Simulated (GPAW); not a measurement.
# PtS2 (P-3m1) in GPAW: settings compared, part 2 of 2

GPAW 26.7.0. Earlier steps stand in the parts before.

**3. Relaxation of cell and atoms, PBEsol+D4**

run.py

```python
from ase import Atoms
from ase.calculators.mixing import SumCalculator
from ase.filters import FrechetCellFilter
from ase.io import write
from ase.optimize import BFGS
from dftd4.ase import DFTD4
from gpaw import GPAW, PW, setup_paths

setup_paths.insert(0, '.')

atoms = Atoms(['Pt', 'S', 'S'],
              cell=[[3.5432, 0.0, 0.0],
                    [-1.7716, 3.0685012107, 0.0],
                    [0.0, 0.0, 5.0388]],
              scaled_positions=[[0.0, 0.0, 0.0],
                                [0.6666666667, 0.3333333333, 0.773],
                                [0.3333333333, 0.6666666667, 0.227]],
              pbc=True)

calc = GPAW(mode=PW(600),
            xc='PBEsol',
            kpts={'size': (6, 6, 4), 'gamma': True},
            occupations={'name': 'fermi-dirac', 'width': 0.05},
            nbands=26,
            convergence={'density': 1e-05, 'forces': 0.0001},
            maxiter=150,
            txt='gpaw.txt')
atoms.calc = SumCalculator([calc, DFTD4(method='pbesol')])
opt = BFGS(FrechetCellFilter(atoms), trajectory='relax.traj', logfile='-')
done = opt.run(fmax=0.02, steps=60)
calc.write('gs.gpw')
write('result.traj', atoms)
print('Converged:', done)
print('Cell:', atoms.cell.cellpar().round(4))
print('Volume:', round(atoms.get_volume(), 4))
print(atoms.get_scaled_positions().round(5))
```

Potentials or basis: PAW data sets generated in the run's folder for this functional, pw.

Started as:

```sh
> gpaw-setup -f PBEsol Pt S
> OMP_NUM_THREADS=1 python run.py
```

gpaw.txt:

```text
__  _  _
 | _ |_)|_||  |
 |__||  | ||/\| - 26.7.0

Input parameters:
  mode=PW(ecut=600.0),
  convergence={'density': 1e-05, 'forces': 0.0001},
  kpts=MonkhorstPack(size=(6, 6, 4), gamma=True),
  maxiter=150,
  nbands=26,
  occupations=Occupations(name='fermi-dirac', width=0.05),
  xc=XC(name='PBEsol')

Diagonalizing LCAO Hamiltonian
Converting LCAO to pw mode

            S

         S

       Pt

Atoms  # Å, Bohr magnetons
|   | symbol |         x |        y |        z |    initial magnetic moments |
|---|--------|-----------|----------|----------|-----------------------------|
| 0 |     Pt |  0.000000 | 0.000000 | 0.000000 | ( 0.0000,  0.0000,  0.0000) |
| 1 |      S |  1.771600 | 1.022834 | 3.894992 | ( 0.0000,  0.0000,  0.0000) |
| 2 |      S | -0.000000 | 2.045667 | 1.143808 | ( 0.0000,  0.0000,  0.0000) |

Unit cell  # Å
| periodic |         x |        y |        z |  lengths |     angles |
|----------|-----------|----------|----------|----------|------------|
|      yes |  3.543200 | 0.000000 | 0.000000 | 3.543200 |  90.000000 |
|      yes | -1.771600 | 3.068501 | 0.000000 | 3.543200 |  90.000000 |
|      yes |  0.000000 | 0.000000 | 5.038800 | 5.038800 | 120.000000 |

Number of symmetries: 12
Symmetry operations  # r_c * U_cc + t_c -> r_c
|    | kind |            matrix            |
|----|------|------------------------------|
|  0 |  σ   |  1, 1, 0,  0,-1, 0,  0, 0, 1 |
|  1 |  S6  |  1, 1, 0, -1, 0, 0,  0, 0,-1 |
|  2 |  E   |  1, 0, 0,  0, 1, 0,  0, 0, 1 |
|  3 |  C2  |  1, 0, 0, -1,-1, 0,  0, 0,-1 |
|  4 |  C2  |  0, 1, 0,  1, 0, 0,  0, 0,-1 |
|  5 |  C3  |  0, 1, 0, -1,-1, 0,  0, 0, 1 |
|  6 |  S6  |  0,-1, 0,  1, 1, 0,  0, 0,-1 |
|  7 |  σ   |  0,-1, 0, -1, 0, 0,  0, 0, 1 |
|  8 |  σ   | -1, 0, 0,  1, 1, 0,  0, 0, 1 |
|  9 |  i   | -1, 0, 0,  0,-1, 0,  0, 0,-1 |
| 10 |  C3  | -1,-1, 0,  1, 0, 0,  0, 0, 1 |
| 11 |  C2  | -1,-1, 0,  0, 1, 0,  0, 0,-1 |
[... 385 lines left out ...]
SCF iterations
|iter     | |      energy | eigst |  dens |force |
|---------|-|-------------|-------|-------|------|
|iter:   1| |  -17.368444 | -1.38 |       |      |
|iter:   2| |  -17.323394 | -3.74 | -1.62 |      |
|iter:   3| |  -17.209416 | -2.54 | -1.70 |      |
|iter:   4| |  -17.207334 | -3.94 | -2.48 |      |
|iter:   5| |  -17.207316c| -5.50 | -2.93 |      |
|iter:   6| |  -17.207325c| -5.78 | -3.23 |      |
|iter:   7| |  -17.207328c| -6.62 | -3.76 |      |
|iter:   8| |  -17.207328c| -7.81c| -4.52 |      |
|iter:   9| |  -17.207328c| -8.16c| -5.12c|      |
|iter:  10| |  -17.207328c| -8.74c| -5.73c|-3.92 |
|iter:  11| |  -17.207328c| -9.29c| -6.53c|-5.45c|

Converged in 11 steps
Energy contributions relative to reference atoms: (reference = -521915.989661)

Energy contributions:
  Kinetic:           4.429103
  Coulomb:          -6.284781
  Zero:             -0.343507
  External:          0.000000
  Xc:              -15.008132
  Entropy:          -0.000022
  Spinorbit:         0.000000
  ----------------------------
  Free energy:     -17.207339
  Extrapolated:    -17.207328

dipole moment: (-6.168653, -10.684420, -17.537591)  # |e|*Ang
[... 469 lines left out ...]
SCF iterations
|iter     | |      energy | eigst |  dens |force |
|---------|-|-------------|-------|-------|------|
|iter:   1| |  -17.284779 | -1.93 |       |      |
|iter:   2| |  -17.270817 | -4.36 | -1.88 |      |
|iter:   3| |  -17.240635 | -3.25 | -1.96 |      |
|iter:   4| |  -17.239698 | -4.41 | -2.68 |      |
|iter:   5| |  -17.239655c| -5.92 | -3.19 |      |
|iter:   6| |  -17.239655c| -6.18 | -3.45 |      |
|iter:   7| |  -17.239655c| -7.74c| -4.26 |      |
|iter:   8| |  -17.239655c| -7.74c| -4.70 |      |
|iter:   9| |  -17.239655c| -8.26c| -5.50c|      |
|iter:  10| |  -17.239655c| -8.72c| -6.00c|-3.94 |
|iter:  11| |  -17.239655c| -9.24c| -6.60c|-4.72c|

Converged in 11 steps
Energy contributions relative to reference atoms: (reference = -521915.989661)

Energy contributions:
  Kinetic:          -1.139140
  Coulomb:          -1.698557
  Zero:             -0.323443
  External:          0.000000
  Xc:              -14.078487
  Entropy:          -0.000055
  Spinorbit:         0.000000
  ----------------------------
  Free energy:     -17.239682
  Extrapolated:    -17.239655

dipole moment: (-6.178011, -10.700629, -17.557730)  # |e|*Ang
[... 33 lines left out ...]
Stress tensor  # eV/Ang^3
|         x |         y |         z |
|-----------|-----------|-----------|
| -0.000548 |  0.000000 | -0.000000 |
|  0.000000 | -0.000548 |  0.000000 |
| -0.000000 |  0.000000 | -0.000846 |

Forces  # eV/Ang
|        x |        y |        z |
|----------|----------|----------|
| -0.00000 |  0.00000 |  0.00000 |  # Pt   0
|  0.00000 | -0.00000 | -0.10805 |  # S    1
| -0.00000 |  0.00000 |  0.10805 |  # S    2

Diagonalizing LCAO Hamiltonian
Converting LCAO to pw mode

            S

         S

       Pt

Atoms  # Å, Bohr magnetons
|   | symbol |         x |         y |         z |    initial magnetic moments |
|---|--------|-----------|-----------|-----------|-----------------------------|
| 0 |     Pt | -0.000000 | -0.000000 | -0.000000 | ( 0.0000,  0.0000,  0.0000) |
| 1 |      S |  1.772189 |  1.023174 |  3.813208 | ( 0.0000,  0.0000,  0.0000) |
| 2 |      S |  0.000000 |  2.046348 |  1.222225 | ( 0.0000,  0.0000,  0.0000) |

Unit cell  # Å
| periodic |         x |        y |         z |  lengths |     angles |
|----------|-----------|----------|-----------|----------|------------|
|      yes |  3.544379 | 0.000000 | -0.000000 | 3.544379 |  90.000000 |
|      yes | -1.772189 | 3.069522 |  0.000000 | 3.544379 |  90.000000 |
|      yes | -0.000000 | 0.000000 |  5.035433 | 5.035433 | 120.000000 |
[... 2367 lines left out ...]
Stress tensor  # eV/Ang^3
|         x |         y |         z |
|-----------|-----------|-----------|
| -0.015580 | -0.000001 | -0.000002 |
| -0.000001 | -0.015581 |  0.000001 |
| -0.000002 |  0.000001 | -0.016304 |

Forces  # eV/Ang
|        x |        y |        z |
|----------|----------|----------|
| -0.00000 |  0.00000 |  0.00000 |  # Pt   0
|  0.00011 | -0.00006 | -0.00547 |  # S    1
| -0.00011 |  0.00006 |  0.00547 |  # S    2

# Writing to gs.gpw (mode='')
```

stdout:

```text
Step          Energy          fmax
BFGS:    0      -17.924886        0.980684
BFGS:    1      -17.955924        0.681964
BFGS:    2      -17.980314        0.195269
BFGS:    3      -17.983292        0.228010
BFGS:    4      -17.994461        0.364848
BFGS:    5      -18.000552        0.368096
BFGS:    6      -18.004228        0.291756
BFGS:    7      -18.006680        0.218518
BFGS:    8      -18.011517        0.312929
BFGS:    9      -18.020941        0.430130
BFGS:   10      -18.034558        0.459707
BFGS:   11      -18.044098        0.274277
BFGS:   12      -18.050257        0.103303
BFGS:   13      -18.051064        0.007171
Converged: True
Cell: [  3.5675   3.5675   4.4946  89.9979  90.0021 120.0008]
Volume: 49.5393
[[0.      0.      0.     ]
 [0.66666 0.33334 0.73512]
 [0.33334 0.66666 0.26488]]
```

What came out:

* Free energy: -18.0542 eV
* Relaxed volume: 16.51 Å³/atom
* Relaxed cell: a = 3.568 Å, b = 3.568 Å, c = 4.495 Å, α = 90.00°, β = 90.00°, γ = 120.00°
* Space group after relaxing (to 0.05 Å): P-3m1 (No. 164)
* Energy gained by relaxing: 42.1 meV/atom
* Ionic steps: 14
* Pressure after relaxing: 0.0 GPa
* Largest force after relaxing: 0.008 eV/Å
* Band gap on the k mesh: none (metal or under the smearing width)
* Dispersion energy per atom: -0.278 eV

Forces on the atoms (eV/Å):
```
Pt   0.000  0.000  0.000
S    0.000  0.000 -0.008
S    0.000  0.000  0.008
```

Stress tensor (GPa, compression positive):
```
-0.03  0.00  0.00
 0.00 -0.03  0.00
 0.00  0.00  0.06
```

Step by step:
| step | energy change (eV) | largest force (eV/Å) | pressure (GPa) | volume (Å³) |
| --- | --- | --- | --- | --- |
| 1 | 0.0000 | 0.9807 | 4.30 | 54.78 |
| 2 | -0.0310 | 0.6806 | 1.96 | 55.17 |
| 3 | -0.0554 | 0.1842 | -1.63 | 55.68 |
| 4 | -0.0584 | 0.1161 | -1.94 | 55.60 |
| 5 | -0.0696 | 0.0861 | -2.24 | 54.78 |
| 6 | -0.0757 | 0.1259 | -1.48 | 53.92 |
| 7 | -0.0793 | 0.0651 | -0.26 | 53.16 |
| 8 | -0.0818 | 0.0093 | 0.54 | 52.77 |
| 9 | -0.0866 | 0.1233 | 1.59 | 52.15 |
| 10 | -0.0961 | 0.2635 | 2.85 | 51.06 |
| 11 | -0.1097 | 0.3594 | 3.64 | 49.58 |
| 12 | -0.1192 | 0.2633 | 2.56 | 48.90 |
| 13 | -0.1254 | 0.1159 | 0.51 | 49.55 |
| 14 | -0.1262 | 0.0080 | 0.00 | 49.54 |

Final structure:
```
Pt S
1.0
     3.56752   -0.00003   -0.00006
    -1.78378    3.08955    0.00006
    -0.00009    0.00005    4.49459
Pt S
1 2
Cartesian
  0.0000 0.0000 0.0000
  1.7836 1.0299 3.3040
  0.0000 2.0597 1.1905
```

Levels at points of the mesh, in eV from the Fermi level:
| k point | band 11 | band 12 | band 13 | band 14 | band 15 | band 16 | band 17 | band 18 |
| --- | --- | --- | --- | --- | --- | --- | --- | --- |
| (0.00, 0.00, 0.00) | -2.46 | -1.56 | -1.56 | 0.32 | 1.03 | 1.03 | 3.19 | 5.15 |
| (0.00, 0.00, 0.50) | -3.36 | -2.25 | -2.25 | -1.45 | 2.44 | 2.44 | 5.32 | 6.59 |
| (0.50, 0.00, 0.00) | -4.12 | -3.66 | -3.57 | -2.98 | 0.72 | 2.54 | 5.41 | 6.36 |
| (0.50, 0.00, 0.50) | -3.68 | -3.28 | -3.17 | -1.39 | 0.63 | 1.72 | 4.70 | 5.42 |
| (0.50, 0.50, 0.00) | -4.12 | -3.66 | -3.57 | -2.98 | 0.72 | 2.54 | 5.41 | 6.36 |
| (0.50, 0.50, 0.50) | -3.68 | -3.28 | -3.17 | -1.39 | 0.63 | 1.72 | 4.70 | 5.42 |

Caveat: the real-space grid changes only in steps as the cell moves; pairwise dispersion overbinds metals, which lowers pressure and volume. Spin-orbit coupling is left out, which matters for the levels of Pt.
